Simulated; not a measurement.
# Trial inputs on KFe$_{2}$Se$_{2}$

The reference input for the program (plane-wave DFT with PAW):

```yaml
crystal:
  lattice:
    - [-1.891779, 1.891779, 7.453237]
    - [1.891779, -1.891779, 7.453237]
    - [1.891779, 1.891779, -7.453237]
  atoms:
    - { symbol: K, position: [0.0, 0.0, 0.0] }
    - { symbol: Fe, position: [0.75, 0.25, 0.5], spin: 4.0 }
    - { symbol: Fe, position: [0.25, 0.75, 0.5], spin: 4.0 }
    - { symbol: Se, position: [0.641183, 0.641183, 0.0] }
    - { symbol: Se, position: [0.358817, 0.358817, 0.0] }
basis:
  ecutwfc: 420
kpoints:
  mp_grid: { grid: [6, 6, 6] }
hamiltonian:
  xc: pbe
scf:
  occupations: { method: gaussian, width: 0.1 }
  lower_state_search: "off"
output:
  forces: true
  stress: true
  eigenvalues: true
  populations: true
magnetization:
  spin_polarized: true
```

Command:

```bash
dft run input.yaml --threads 1 --pin off --max-ram 1331MiB --backend cpu --events-out ev --progress --plain --runs-dir out
```

The run converges in 13 SCF iterations on 30 irreducible k-points: pressure -0.21 GPa, largest force 0.061 eV/Å, no gap, cell moment 6.13 μB.

These settings were drawn at random to show what each does; none of the numbers is a converged property of the crystal. Each trial's input is given as a difference from the reference's; energies are extrapolated to zero smearing where there is one, and pressure is positive in compression.

Trial 1:

```diff
 crystal:
   atoms:
-    - { symbol: Fe, position: [0.75, 0.25, 0.5], spin: 4.0 }
-    - { symbol: Fe, position: [0.25, 0.75, 0.5], spin: 4.0 }
+    - { symbol: Fe, position: [0.75, 0.25, 0.5], spin: 3.14 }
+    - { symbol: Fe, position: [0.25, 0.75, 0.5], spin: 3.14 }
 kpoints:
-  mp_grid: { grid: [6, 6, 6] }
+  mp_grid: { grid: [4, 4, 4] }
```

The run converges in 14 SCF iterations on 13 irreducible k-points: energy 3.57 meV per atom below the reference, pressure -0.99 GPa, largest force 0.116 eV/Å, no gap, cell moment 5.83 μB.

Trial 2:

```diff
 crystal:
   atoms:
-    - { symbol: Fe, position: [0.75, 0.25, 0.5], spin: 4.0 }
-    - { symbol: Fe, position: [0.25, 0.75, 0.5], spin: 4.0 }
+    - { symbol: Fe, position: [0.75, 0.25, 0.5], spin: 3.14 }
+    - { symbol: Fe, position: [0.25, 0.75, 0.5], spin: 3.14 }
 kpoints:
-  mp_grid: { grid: [6, 6, 6] }
+  mp_grid: { grid: [3, 5, 1] }
 scf:
+  max_iter: 80
+  convergence: { dr2_threshold: "1e-7 eV" }
```

The run converges in 13 SCF iterations on 8 irreducible k-points: energy 12.5 meV per atom above the reference, pressure -0.57 GPa, largest force 0.202 eV/Å, no gap, cell moment 5.98 μB. It warns that the SCF threshold is loose for the stress; that the mesh lowers the symmetry.

Trial 3:

```diff
 crystal:
   atoms:
-    - { symbol: Fe, position: [0.75, 0.25, 0.5], spin: 4.0 }
-    - { symbol: Fe, position: [0.25, 0.75, 0.5], spin: 4.0 }
+    - { symbol: Fe, position: [0.75, 0.25, 0.5], spin: 3.14 }
+    - { symbol: Fe, position: [0.25, 0.75, 0.5], spin: 3.14 }
 kpoints:
-  mp_grid: { grid: [6, 6, 6] }
+  mp_grid: { kspacing: 0.91 }
 hamiltonian:
-  xc: pbe
+  xc: pbesol
 scf:
-  occupations: { method: gaussian, width: 0.1 }
+  occupations: { method: methfessel_paxton }
```

The run converges in 15 SCF iterations on 6 irreducible k-points: pressure -4.17 GPa, largest force 0.410 eV/Å, no gap, cell moment 5.94 μB. It warns that the state wasn't tested for a lower one.

Trial 4:

```diff
 crystal:
   atoms:
-    - { symbol: Fe, position: [0.75, 0.25, 0.5], spin: 4.0 }
-    - { symbol: Fe, position: [0.25, 0.75, 0.5], spin: 4.0 }
+    - { symbol: Fe, position: [0.75, 0.25, 0.5], spin: 3.14 }
+    - { symbol: Fe, position: [0.25, 0.75, 0.5], spin: 3.14 }
 kpoints:
-  mp_grid: { grid: [6, 6, 6] }
+  mp_grid: { grid: [2, 2, 2], shift: [0.5, 0.5, 0] }
 scf:
-  occupations: { method: gaussian, width: 0.1 }
+  occupations: { method: fermi_dirac, width: 0.0066 }
 output:
+  dos: {}
```

The run converges in 12 SCF iterations on 3 irreducible k-points: energy 108 meV per atom below the reference, pressure 1.57 GPa, largest force 0.693 eV/Å, gap on the sampled k-points 0.24 eV (the reference is a metal, so it comes from the sampling or the changed settings), cell moment 7.00 μB. It warns that the mesh lowers the symmetry.

Trial 5:

```diff
 crystal:
   atoms:
-    - { symbol: Fe, position: [0.75, 0.25, 0.5], spin: 4.0 }
-    - { symbol: Fe, position: [0.25, 0.75, 0.5], spin: 4.0 }
+    - { symbol: Fe, position: [0.75, 0.25, 0.5], spin: 3.14 }
+    - { symbol: Fe, position: [0.25, 0.75, 0.5], spin: 3.14 }
 basis:
+  precision: f64
 kpoints:
-  mp_grid: { grid: [6, 6, 6] }
+  mp_grid: { grid: [1, 1, 1] }
 scf:
+  max_iter: 80
+  convergence: { dr2_threshold: "1e-9 eV" }
 output:
+  dos: { projected: true }
```

The run converges in 15 SCF iterations on 1 irreducible k-point: energy 1.28 eV per atom above the reference, pressure 6.81 GPa, largest force 0.207 eV/Å, no gap, cell moment 5.00 μB. It warns that the SCF threshold is loose for the stress.

Trial 6:

```diff
 crystal:
   atoms:
-    - { symbol: Fe, position: [0.75, 0.25, 0.5], spin: 4.0 }
-    - { symbol: Fe, position: [0.25, 0.75, 0.5], spin: 4.0 }
+    - { symbol: Fe, position: [0.75, 0.25, 0.5], spin: 3.14 }
+    - { symbol: Fe, position: [0.25, 0.75, 0.5], spin: 3.14 }
 basis:
-  ecutwfc: 420
+  ecutwfc: "13 Ha"
 kpoints:
-  mp_grid: { grid: [6, 6, 6] }
+  mp_grid: { grid: [1, 1, 1], shift: [0, 0, 0.5] }
+  band_path: { path: [[0, 0, 0], [0.5, 0, 0], [0.5, 0.5, 0.5]], npoints: 4 }
```

The run converges in 13 SCF iterations on 1 irreducible k-point: energy 927 meV per atom below the reference, pressure -4.58 GPa, largest force 0.010 eV/Å, no gap, cell moment 7.00 μB. It warns that the cutoff lies under the recommended one, 420 eV for these potentials.

Wall times with 5 atoms in the input: PBEsol single point, 11 s; PBE single point (6 runs), 4.1 to 41 s each. They ran on one thread (processor not recorded). This isn't a like-for-like benchmark. The program was a development build.
